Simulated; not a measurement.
Runs of the program on MnAs. Symmetry: P6_3/mmc, No. 194, hexagonal system. The conventional cell has a = 3.710 Å, b = 3.710 Å, c = 5.691 Å, α = 90.00°, β = 90.00°, γ = 120.00°. Around As (site symmetry -6m2) lie 6 Mn at 2.57 Å. Mn (site symmetry -3m) has 6 As at 2.57 Å and 2 Mn at 2.85 Å as nearest neighbours.

```csv
task,level,spin,cell,k mesh,atoms under strain,points for each segment of the path,gap on the mesh (eV),pressure (GPa),moment (μB),relaxed volume (Å³/atom)
relaxation of cell and atoms,PBEsol+D3(BJ),"collinear, ferromagnetic start",relaxed,8 × 8 × 5,-,-,-,0.0,4.41,14.12
relaxation of cell and atoms,RPBE,"collinear, ferromagnetic start",relaxed,8 × 8 × 5,-,-,none,0.0,6.36,16.97
elastic constants,PBE,"collinear, ferromagnetic start",as given,6 × 6 × 4,relaxed,-,none,(c),(a),-
band structure,revPBE,"collinear, ferromagnetic start",as given,8 × 8 × 5,-,14,none,(b),6.36,-
band structure,PBEsol,"non-collinear, ferromagnetic start, SOC",as given,6 × 6 × 4,-,14,none,-8.9,6.20,-
```

Alike in all rows: potentials or basis built-in PAW; cutoff (eV) 420; smearing fermi-dirac 0.05 eV.

Task: Fill in the values left out.

Result: (a) 6.25; (b) -0.9; (c) -3.7.

Caveats: the PAW data sets come from PBE, with cores solved anew for the run's functional, which leaves a small shift of forces and pressure (some runs); the plane-wave basis is chosen anew once the cell has moved, so the energies of steps on either side of that aren't comparable (some runs); the volume moved by over 15 % (some runs); the volume moved by -17 % from the deposited cell, more than functionals usually miss (some runs); the cell is more than 3 GPa from zero pressure, which shifts response properties (some runs); elastic constants of metals need much finer meshes, so these are rough (some runs); the thresholds are loose for stress (some runs).

A k mesh can miss the band edges, and rows without SOC leave out spin-orbit coupling on As.

A gap of «none» marks a metal or a gap under the smearing width.

Wall-clock times with 4 atoms in the input: revPBE band structure, 5.4 s; RPBE cell relaxation, 20 s; PBEsol+D3(BJ) cell relaxation, 38 s; PBE elastic-constant run, 57 s; PBEsol band structure with spin-orbit coupling, 70 s. They ran on 2 threads of various AMD EPYC and Intel Xeon processors. Launch command: `dft run input.yaml --threads 2 --pin off --max-ram 5632MiB --backend cpu --events-out ev --progress --plain --runs-dir out`. The times give a sense of scale, and aren't a controlled comparison. The hosts were shared with other jobs. The program was a development build.
